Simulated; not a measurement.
Crystal: MgAl2C2.

```
Al Mg C
1.0
     3.37700    0.00000    0.00000
    -1.68850    2.92457    0.00000
     0.00000    0.00000    5.81700
Al Mg C
2 1 2
Direct
  0.66667 0.33333 0.62270
  0.33333 0.66667 0.37730
  0.00000 0.00000 0.00000
  0.66667 0.33333 0.26540
  0.33333 0.66667 0.73460
```

Base run:

| Item | Value |
| --- | --- |
| Program | unnamed code |
| Functional | r2SCAN |
| Potentials or basis | built-in PAW |
| Cutoff | 500 eV (not typed: the program's choice for these potentials) |
| k mesh | 7 × 7 × 4 |
| Occupations | fermi-dirac, width 0.05 eV |
| Spin | no spin polarisation |

Its results: band gap on the k mesh 2.06 eV, indirect (least direct gap 3.01 eV); pressure 0.5 GPa; largest force 3.123 eV/Å.

Q: After a change of settings the same cell gave: band gap on the k mesh 1.58 eV, indirect (least direct gap 2.50 eV); pressure 0.6 GPa; largest force 3.044 eV/Å. Which change was it?
A. functional from r2SCAN to revPBE; cutoff from 500 eV (not typed: the program's choice for these potentials) to 420 eV (not typed: the program's choice for these potentials)
B. functional from r2SCAN to LDA; cutoff from 500 eV (not typed: the program's choice for these potentials) to 420 eV (not typed: the program's choice for these potentials)
C. functional from r2SCAN to PBEsol; cutoff from 500 eV (not typed: the program's choice for these potentials) to 420 eV (not typed: the program's choice for these potentials)
D. functional from r2SCAN to BLYP; cutoff from 500 eV (not typed: the program's choice for these potentials) to 420 eV (not typed: the program's choice for these potentials)

A: C.

r2SCAN gives the wider gap, since meta-GGAs in the generalised Kohn-Sham scheme recover part of the derivative discontinuity.

Caveats: the PAW data sets come from PBE, with cores solved anew for the run's functional, which leaves a small shift of forces and pressure; forces of over 1 eV/Å show positions far from the minimum, so gaps and moduli don't describe the material at rest; the k mesh misses the band edges, so the gap on the mesh is wider than the one along the path (some runs).

Runs at the PBE level aren't shown here.

Time and hardware: 6 timed runs behind this (inputs of 5 atoms) needed 2.8 to 7 s of wall time each (median 3.5 s), on 2 threads of Arm Neoverse V1. Among them: PBEsol band structure, 2.9 s; BLYP band structure, 3 s; LDA band structure, 3.9 s; revPBE band structure, 4 s; r2SCAN band structure, 7 s. Launch command: `dft run input.yaml --threads 2 --pin off --max-ram 5632MiB --backend cpu --events-out ev --progress --plain --runs-dir out`. This isn't a like-for-like benchmark. The hosts were shared, so the times are rough. The program was a development build.
